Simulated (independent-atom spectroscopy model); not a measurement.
Microprobe k-ratios of BaIF

Material: BaIF, density 5.455 g/cm³ (from a cell in the Crystallography Open Database). k-ratios are calculated against notional pure-element standards by Monte Carlo with 8000 tracks; absorption is included, secondary fluorescence is not, and H to Be give no line. Absorption of lines under 1 keV comes from tables that are poor there, so their k-ratios are uncertain by tens of per cent; lines near an edge of the matrix are ill-defined too.

Input settings:

```yaml
task: "epma"
elements: ["Ba", "I", "F"]
counts: [1, 1, 1]
density: 5.455   # g/cm^3
beam_energy: 20.0   # keV
take_off_angle: 40   # deg
```

Beam 20 keV at normal incidence, take-off angle 40°.

| line | mass share (%) | k-ratio | k / mass fraction | escaping fraction | mean depth (nm) |
| --- | --- | --- | --- | --- | --- |
| Ba Lα | 48.5 | 0.469 | 0.97 | 0.90 | 470 |
| I Lα | 44.8 | 0.436 | 0.97 | 0.86 | 480 |
| F Kα | 6.7 | 0.0280 | 0.42 | 0.20 | 570 |

Run: 1.2 s of CPU time on 1 thread of Intel(R) Xeon(R) Processor @ 2.60GHz (shared host), peak memory 0.87 GiB. The time includes the standards where they had not yet been cached.
